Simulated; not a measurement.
# GdPt2Si2

**What was measured.** A cell as deposited of tetragonal GdPt2Si2 (space group P4/nmm), temperature not stated, from the Crystallography Open Database (1991), has a, c = 4.183, 9.813 Å and 17.17 Å³/atom.

Level of theory: DFT, PBE, scalar-relativistic, collinear spin; plane waves to 420 eV with PAW datasets, 6×6×4 k-mesh, Gaussian smearing of 0.05 eV; PAW files: the program's generated set soft_2.

```
Gd Si Pt
1.0
     4.21925    0.00000    0.00000
     0.00000    4.21925    0.00000
     0.00000    0.00000    9.88933
Gd Si Pt
2 4 4
Direct
  0.00000 0.50000 0.74619
  0.50000 0.00000 0.25381
  0.00000 0.00000 0.50000
  0.50000 0.50000 0.50000
  0.00000 0.50000 0.13358
  0.50000 0.00000 0.86642
  0.00000 0.00000 0.00000
  0.50000 0.50000 0.00000
  0.00000 0.50000 0.37710
  0.50000 0.00000 0.62290
```

The chain of runs began from a cell as deposited in COD, expanded in volume.

Magnetic state: ferromagnetic, site spin moments Gd 6.98; Pt 0.08 μB.

The geometry was relaxed with PBE and stays fixed; the gap of the first row includes a band path, the others are on their meshes. A negative pressure means that the level wants a smaller cell.

```tsv
level	k-mesh	gap (eV)	P (GPa)	largest spin moment (μB)	f electrons (Löwdin)	rough cost (core-min)
PBE	6×6×4	metal	0.0	6.98	7.13	–
```

(1) And under LDA (6×6×4): gap, the largest spin moment, pressure?

(2) What do the gap, the largest spin moment and the pressure become under r²SCAN (6×6×4, 500 eV)?

(3) What do the gap, the largest spin moment and the pressure become under PBE with spin–orbit coupling, moments started along [001] (6×6×4)?

(4) What do the gap, the largest spin moment and the pressure become under PBEsol (6×6×4)?

Answers:

(1) Gap zero (metallic), pressure -8.4 GPa, largest spin moment 6.95 μB.

(2) Gap zero (metallic), pressure -2.7 GPa, largest spin moment 7.11 μB; cost roughly 3 core-minutes.

(3) Gap zero (metallic), pressure -0.4 GPa, largest spin moment 6.60 μB; cost roughly 23 core-minutes. On the Gd 4f shell the spin moment is 6.81 μB and the orbital moment 0.10 μB, parallel to it, 6.91 μB net (projected on atomic orbitals, along the moments' axis).

(4) Gap zero (metallic), pressure -5.2 GPa, largest spin moment 6.98 μB.

**Reading the ladder.**

To first order a pressure P at this geometry moves the equilibrium volume by ΔV/V ≈ P/B0, with B0 = 143 GPa from PBE's equation of state: r²SCAN −2.73/142.7 = −1.9 %, about 17.3 Å³/atom; PBEsol −5.16/142.7 = −3.6 %, about 17.0 Å³/atom; LDA −8.40/142.7 = −5.9 %, about 16.6 Å³/atom (from 17.61). These are estimates, not relaxations.

The database's cell has 17.17 Å³/atom; among these estimates r²SCAN comes closest.

The pressures rise from LDA over PBEsol to PBE. The gradient terms favour an uneven density and so weaken the binding; PBEsol's are smaller than PBE's, and LDA has none.

**Comparison.** The computed cell (4.219, 9.889 Å, 17.61 Å³/atom) differs from the database's by +2.5 % in volume, about +0.8 % in length. PBE usually overestimates volumes by a few per cent. Spin–orbit coupling, left out, also moves the volume of such heavy elements' compounds.

Site moments are integrated over atomic spheres, and over Gaussian weights of 0.5 Å with spin–orbit coupling, which catches less, so rows with and without it don't compare exactly; the coupling itself also lowers spin moments.

Without a U the 4f levels of Gd lie too near the Fermi level, so their share of the states there, and what hangs on it, is overstated. The run wasn't fully tested for a lower electronic state.

Levels after the first row that show no cost went on from its state.

Pressures are a third of the stress tensor's trace; costs are rough, on shared cores (Arm Neoverse V2).
